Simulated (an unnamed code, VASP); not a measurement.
# Two plane-wave programs on HfB

```xyz
2
Lattice="0.0000 2.3100 2.3100 2.3100 0.0000 2.3100 2.3100 2.3100 0.0000" Properties=species:S:1:pos:R:3 pbc="T T T"
Hf    2.3559    2.3221    2.3290
B    -0.0290   -0.0389   -0.0347
```

Change from the starting cell: atoms moved at random, drawn with an rms of 0.05 Å.

Alike in both runs: task single point; functional PBEsol; k mesh 10 × 10 × 10; occupations fermi-dirac, width 0.05 eV; no spin polarisation.

|  | VASP | unnamed code |
| --- | --- | --- |
| version | VASP 6.6.1 | unnamed code |
| potentials or method | VASP PAW PBE potentials, release 64 (Hf_pv, B) | unnamed-code PAW |
| plane-wave cutoff (eV) | 520 | 420 |
| valence electrons in the cell | 13 | 29 |

VASP gave:

```
gap on the k mesh at the Fermi level (eV)       : none
pressure (GPa)                                  : 25.1
largest component of the traceless stress (GPa) : 0.58
rms of the force components (eV/Å)              : 0.674
```

Question: Which values does the unnamed code return?

Answer: gap on the k mesh at the Fermi level (eV): none; pressure (GPa): 24.0; largest component of the traceless stress (GPa): 0.57; rms of the force components (eV/Å): 0.671.

Atom by atom the forces differ by 0.002 eV/Å (rms over components). A gap of «none» marks a metal or a gap that the smearing closes. The two sets of potentials don't hold the same shells in valence.

Caveats: the PAW data sets were made with another functional, which shifts forces and pressure a little (VASP); the PAW data sets come from PBE, with cores solved anew for the run's functional, which leaves a small shift of forces and pressure (unnamed code). Spin-orbit coupling is left out, which matters for the levels of Hf.

Cost of the runs:

|  | VASP | unnamed code |
| --- | --- | --- |
| wall time | not given | 23 s |
| run on | 1 core | 1 thread |
| processor | Intel Xeon Platinum 8375C (Ice Lake) | Intel Xeon at 2.3 GHz |
| launch command | `mpirun -np 1 vasp_std > vasp.out` | `dft run input.yaml --threads 1 --pin off --max-ram 3584MiB --backend cpu --events-out ev --progress --plain --runs-dir out` |

Each time is that of a single run on a host shared with other jobs, which can slow it. A time includes anything else that the run computed. The unnamed code was a development build.
